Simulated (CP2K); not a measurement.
Crystal: Ag2O.

```
Ag O
1.0
     3.21547    0.00000    0.00000
    -1.60773    2.78468    0.00000
     0.00000    0.00000    4.98855
Ag O
2 1
Direct
  0.33333 0.66667 0.71262
  0.66667 0.33333 0.28738
  0.00000 0.00000 0.00000
```

The cell comes from a database or a generator and needn't be the stable form of this composition.

```yaml
Program: CP2K 2026.2
Task: single point
Functional: PBE
Potentials_or_basis: POTENTIAL_UZH Ag GTH-PBE-q11, O GTH-PBE-q6; TZVP-MOLOPT-PBE-GTH basis
Density_cutoff: 8163 eV
k_mesh: 10 × 10 × 6
Occupations: fermi-dirac, width 0.05 eV
Spin: no spin polarisation
```

On this cell: pressure -0.9 GPa; largest force 0.027 eV/Å; band gap on the k mesh none (metal or under the smearing width).

The same run follows on a disturbed copy (atoms moved at random, drawn with an rms of 0.05 Å):

```
Ag O
1.0
     3.21547    0.00000    0.00000
    -1.60773    2.78468    0.00000
     0.00000    0.00000    4.98855
Ag O
2 1
Direct
  0.33055 0.64657 0.70309
  0.67308 0.33712 0.28925
  0.99520 0.99212 0.01024
```

**Question.** What changes?

**Answer.** The energy (extrapolated to zero smearing) moves by +9.3 meV/atom; pressure -1.1 GPa; largest force 0.540 eV/Å; band gap on the k mesh none (metal or under the smearing width).

Forces in eV/Å, atoms in the order of the input:
```
Ag  -0.034  0.173  0.510
Ag   0.004 -0.200 -0.221
O    0.033  0.055 -0.237
```

Stress tensor (GPa, compression positive):
```
-0.91 -0.09 -0.12
-0.09 -1.40  0.27
-0.12  0.27 -1.11
```

The forces don't sum to zero, so they hold noise of the program's grid.

Caveats: the basis of atomic orbitals isn't converged, which shifts pressures, moduli and gaps.

Of two timed runs behind this (PBE single point; inputs of 3 atoms), the shorter took 2.7 min of wall time and the longer 3.3 min, on one thread of Arm Neoverse V1. Launch command: `OMP_NUM_THREADS=1 cp2k.psmp -i ag2o_scf.inp -o ag2o_scf.out`. The hosts were shared, so the times are rough.
